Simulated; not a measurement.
## Settings compared: ScPd3

The command:

```bash
dft run input.yaml --threads 1 --pin off --max-ram 2560MiB --backend cpu --events-out ev --progress --plain --runs-dir out
```

input.yaml:

```yaml
crystal:
  lattice:
    - [4.003169, 0.0, 0.0]
    - [0.0, 4.003169, 0.0]
    - [0.0, 0.0, 4.003169]
  atoms:
    - { symbol: Pd, position: [0.0, 0.5, 0.5] }
    - { symbol: Pd, position: [0.5, 0.0, 0.5] }
    - { symbol: Pd, position: [0.5, 0.5, 0.0] }
    - { symbol: Sc, position: [0.0, 0.0, 0.0] }
  symmetry: { tolerance: 0.0003 }
kpoints:
  mp_grid: { grid: [5, 5, 5], shift: [0, 0, 0] }
magnetization:
  spin_polarized: false
scf:
  occupations: { method: fermi_dirac }
hamiltonian:
  pseudopotentials: { kind: paw }
  xc: pbe
basis:
  ecutwfc: 420
output:
  forces: true
  stress: true
  eigenvalues: true
relax:
  max_steps: 40
  cell: {}
```

Origin of the cell: a database entry, scaled a little.

The smearing width isn't typed, so it takes its default of 0.1 eV.

Output of this run (shortened):

```
SCF iter   1: F=—  HF=-23057.823845 eV  Δρ=5.29e-3  dr2=2.85e-2
SCF iter   2: F=—  HF=-23057.822186 eV  Δρ=2.57e-3  dr2=8.47e-3
SCF iter   3: F=—  HF=-23057.821184 eV  Δρ=5.92e-4  dr2=5.68e-4
SCF iter   4: F=—  HF=-23057.821097 eV  Δρ=1.55e-4  dr2=1.26e-5
SCF iter   5: F=—  HF=-23057.821129 eV  Δρ=2.59e-5  dr2=2.37e-7
SCF iter   6: F=-23057.821129 eV  HF=-23057.821129 eV  Δρ=4.11e-6  dr2=8.03e-9
relax step   1: F+E_penalty+E_count = -23057.821129 eV  Δ(F+E_penalty+E_count) = +0.000e0 eV  max|allowed force component| = 0.0 eV/Å  Δτ_max = 0.0000 Å  P = +0.081 GPa  Ω = 64.152 Å³  (6 SCF […]
relax step   2: F+E_penalty+E_count = -23057.821102 eV  Δ(F+E_penalty+E_count) = +2.687e-5 eV  max|allowed force component| = 0.0 eV/Å  Δτ_max = 0.0000 Å  P = -0.086 GPa  Ω = 64.226 Å³  energ […]
relax step   3: F+E_penalty+E_count = -23057.821125 eV  Δ(F+E_penalty+E_count) = +3.421e-6 eV  max|allowed force component| = 0.0 eV/Å  Δτ_max = 0.0000 Å  P = +0.000 GPa  Ω = 64.188 Å³  energ […]
relax step   4: F+E_penalty+E_count = -23057.821124 eV  Δ(F+E_penalty+E_count) = +7.588e-7 eV  max|allowed force component| = 0.0 eV/Å  Δτ_max = 0.0000 Å  P = +0.000 GPa  Ω = 64.188 Å³  stress off target by 4.21e-4 GPa […]
SCF 4 converged in 9 iterations: F = -23057.821125 eV  dr2 = 7.93e-17
basis re-selected at this cell: Δ(F+E_penalty+E_count) = +7.588e-7 eV, ΔP = +0.000 GPa vs the last step (what re-selecting the basis moved, of the pressure what is left beyond the Pulay corre […]
SCF converged after 9 iterations
Free energy (F): -23057.821125 eV
Harris-Foulkes:  -23057.821125 eV  (|F-HF|=0.00e0)
Internal energy: -23057.733404 eV  (E = F + TS)
E sigma→0 (E₀):  -23057.777264 eV
Entropy (-TS):   -0.087720 eV (-21.930 meV/atom)
Fermi energy:    17.204054 eV
--- Per-component energies (eV) ---
  E_band       = -629.010903
  E_kinetic    = 1805.836042
  E_local      = -6542.437171  (includes V_loc(G=0)·N_el)
  E_nonlocal   = 730.124191
  E_hartree    = 2624.671031
  E_xc         = -613.146918
  E_vxc        = -767.711175  (∫ρ·V_xc dr)
  E_paw        = -12205.552535  (= ΣΔE_a)
  E_vpaw       = -1104.165442  (= ΣTr[D̂ρ^β])
  E_aug_tail   = 0.000590  (compensation charges beyond the density's cutoff)
  E_ewald      = -8857.228634
  E_smearing   = -0.087720  (= −TS)
  Σ components = -23057.821125   (vs F -23057.821125, Δ=0.00e0)
--- Forces (eV/Å), atoms counted from 1 ---
  atom   1  Pd     0.000000    -0.000000    -0.000000
  atom   2  Pd     0.000000     0.000000     0.000000
  atom   3  Pd    -0.000000     0.000000     0.000000
  atom   4  Sc    -0.000000     0.000000     0.000000
  max |Σ_I F_I| component: 0.0 eV/Å
--- Stress (GPa, compression-positive) ---
        0.000421      -0.000000       0.000000
       -0.000000       0.000421       0.000000
        0.000000       0.000000       0.000421
  P = ⅓ Tr σ = 0.0004 GPa (0.004 kbar)
--- Relaxed structure (3 steps of the walk, 2 accepted, 1 SCFs on fresh bases) ---
  F+E_penalty+E_count = -23057.821124 eV   max|allowed force component| = 0.0 eV/Å   (the final SCF, on the basis selected at the relaxed cell)
  cell:  # Å, volume = 64.1882 Å³
    - [4.003918, 0.0, 0.0]
    - [0.0, 4.003918, 0.0]
    - [0.0, 0.0, 4.003918]
  atoms:
    - { symbol: Pd, position: [0.0, 0.500000, 0.500000] }
    - { symbol: Pd, position: [0.500000, 0.0, 0.500000] }
    - { symbol: Pd, position: [0.500000, 0.500000, 0.0] }
    - { symbol: Sc, position: [0.0, 0.0, 0.0] }
```

The same input was run again with these changes:

1. `accuracy` default → medium
2. `kpoints.mp_grid.grid` [5, 5, 5] → [6, 6, 6]
3. `hamiltonian.xc` pbe → pbesol; `basis.ecutwfc` 420 → "600 eV"
4. `scf.occupations.method` fermi_dirac → methfessel_paxton; `scf.occupations.width` default → 0.005; `scf.eigensolver.kind` default → davidson; `basis.precision` default → f64

```tsv
run	end	SCF iterations	volume (Å³/atom)	max force component (eV/Å)	moment (μB)	ΔE(σ→0) (meV/atom)
base	converged	27	16.05	0.000	–	0
1	converged	27	16.05	0.000	–	0.00
2	converged	28	16.09	0.000	–	15.16
3	converged	44	15.28	0.000	–	–
4	converged	38	16.03	0.000	–	2.90
```

Energies are compared only where functional, datasets, charge and starting cell are the same.

Caveats of the base run: no moments, though an odd count or open d shells may carry them; the k mesh is coarse if the cell is a metal; the relaxation held the start's symmetry, so the end may be a saddle point.

Time of the base run: 4.3 s on 1 thread of Intel(R) Xeon(R) 6975P-C (Granite Rapids), on a shared host, peak memory 0.39 GiB, from the program's own first density.
